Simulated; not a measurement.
Varying the input for Hg

All trials start from this input:

```yaml
crystal:
  lattice:
    - [-2.069695, 2.069695, 1.802258]
    - [2.069695, -2.069695, 1.802258]
    - [2.069695, 2.069695, -1.802258]
  atoms:
    - { symbol: Hg, position: [0.0, 0.0, 0.0] }
basis:
  ecutwfc: 420
kpoints:
  mp_grid: { grid: [6, 6, 6] }
hamiltonian:
  xc: pbe
scf:
  occupations: { method: gaussian, width: 0.1 }
output:
  forces: true
  stress: true
  eigenvalues: true
```

Command:

```bash
dft run input.yaml --threads 1 --pin off --max-ram 1331MiB --backend cpu --events-out ev --progress --plain --runs-dir out
```

The run converges in 6 SCF iterations on 30 irreducible k-points: pressure -0.20 GPa, no gap.

The inputs are trials, many of them unsound on purpose. Their numbers show the effect of the settings and aren't properties of the material. Each trial's input is given as a difference from the reference's; energies are extrapolated to zero smearing where there is one, and pressure is positive in compression. Charged cells sit in a uniform background, and their pressures hang on that convention.

Trial 1:

```diff
 crystal:
   atoms:
-    - { symbol: Hg, position: [0.0, 0.0, 0.0] }
+    - { symbol: Hg, position: [0.671, 0.815, 0.072] }
 basis:
-  ecutwfc: 420
+  ecutwfc: "0.4 keV"
 scf:
-  occupations: { method: gaussian, width: 0.1 }
+  occupations: { method: fermi_dirac, width: "100 K" }
+  mixing: { ndim: 0 }
+  max_iter: 300
+relax:
+  adjacent_minimum: "off"
+  f_tol: 0.05
+  max_steps: 30
+  cell: { p_target: 20 }
```

The program refuses the input:

```text
Error: YAML parse error: error: line 9 column 12: unknown unit factor `keV`
```

Trial 2:

```diff
+total_charge: -2
 basis:
+  xc_grid: 3
 scf:
+  self_checks: high
```

The run converges in 9 SCF iterations on 30 irreducible k-points: pressure 16.60 GPa (with the neutralising background of the charged cell), no gap.

Trial 3:

```diff
 basis:
-  ecutwfc: 420
+  ecutwfc: 300
 scf:
-  occupations: { method: gaussian, width: 0.1 }
+  occupations: { method: tetrahedron_uncorrected }
+  n_extra_bands: 20
+  convergence: { dr2_threshold: "1e-4 eV" }
```

The run converges in 6 SCF iterations on 30 irreducible k-points: energy 129 meV per atom above the reference, pressure 0.54 GPa, no gap. It warns that the printed bands weren't solved further after the SCF; that the cutoff lies under the recommended one, 420 eV for these potentials; that the SCF threshold is loose for the forces; that the SCF threshold is loose for the stress.

Trial 4:

```diff
+total_charge: 1
-basis:
-  ecutwfc: 420
+basis: {}
 kpoints:
-  mp_grid: { grid: [6, 6, 6] }
+  mp_grid: { grid: [0, 4, 4] }
 scf:
-  occupations: { method: gaussian, width: 0.1 }
+  occupations: { method: tetrahedron_uncorrected }
+  max_iter: 71
```

The program refuses the input:

```text
Error: invalid value for `kpoints.mp_grid.grid`: each dimension must be in 1..=255
```

Next try, with these keys changed back:

```diff
 kpoints:
-  mp_grid: { grid: [0, 4, 4] }
+  mp_grid: { grid: [6, 6, 6] }
```

The run converges in 9 SCF iterations on 30 irreducible k-points: pressure -6.73 GPa (with the neutralising background of the charged cell), no gap. It warns that the printed bands weren't solved further after the SCF.

Trial 5:

```diff
 kpoints:
+  band_path: { path: [VBM, CBM], npoints: 5 }
 scf:
-  occupations: { method: gaussian, width: 0.1 }
+  occupations: { method: tetrahedron_uncorrected }
+  max_iter: 300
```

The run converges in 6 SCF iterations on 30 irreducible k-points: energy 16.5 meV per atom above the reference, pressure 0.50 GPa, no gap. It warns that the printed bands weren't solved further after the SCF.

Trial 6:

```diff
+total_charge: 0.5
 hamiltonian:
-  xc: pbe
+  xc: lda
 scf:
+  n_extra_bands: 1
```

The run converges in 7 SCF iterations on 30 irreducible k-points: pressure -10.13 GPa (with the neutralising background of the charged cell), no gap.